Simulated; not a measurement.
**Cd2SeS: the effect of functional**

Crystal: Cd2SeS.

```
CELL_PARAMETERS angstrom
4.29765 0.00000 0.00000
-2.14883 3.72188 0.00000
0.00000 0.00000 7.00787
ATOMIC_POSITIONS crystal
Cd 0.33333 0.66667 0.00964
Cd 0.00000 0.00000 0.49023
Se 0.33333 0.66667 0.62575
S 0.00000 0.00000 0.12238
```

The cell comes from a database or a generator and needn't be the stable form of this composition.

Alike in all runs:

| Item | Value |
| --- | --- |
| Program | unnamed code |
| Task | band structure |
| Potentials or basis | all-electron LAPW, scalar-relativistic |
| Cutoff | 246 eV (chosen from the basis error) |
| Basis error allowed | 0.002 eV/atom |
| k mesh | 7 × 7 × 4 |
| Occupations | fermi-dirac, width 0.05 eV |
| Spin | no spin polarisation |

```csv
functional,gap on the mesh (eV),pressure (GPa),largest force (eV/Å)
PBEsol,0.56,-2.9,0.03
LDA,?,?,?
r2SCAN,1.15,-1.7,0.02
```

What does the run with functional LDA give?

gap on the mesh 0.41 eV; pressure -4.8 GPa; largest force 0.02 eV/Å.

Wall time of the runs with 4 atoms in the input: LDA band structure, 42 s; PBEsol band structure, 46 s; r2SCAN band structure, 49 s. They ran on 2 threads of Arm Neoverse V2. The times give a sense of scale, and aren't a controlled comparison. The hosts were shared, and the program was a development build.
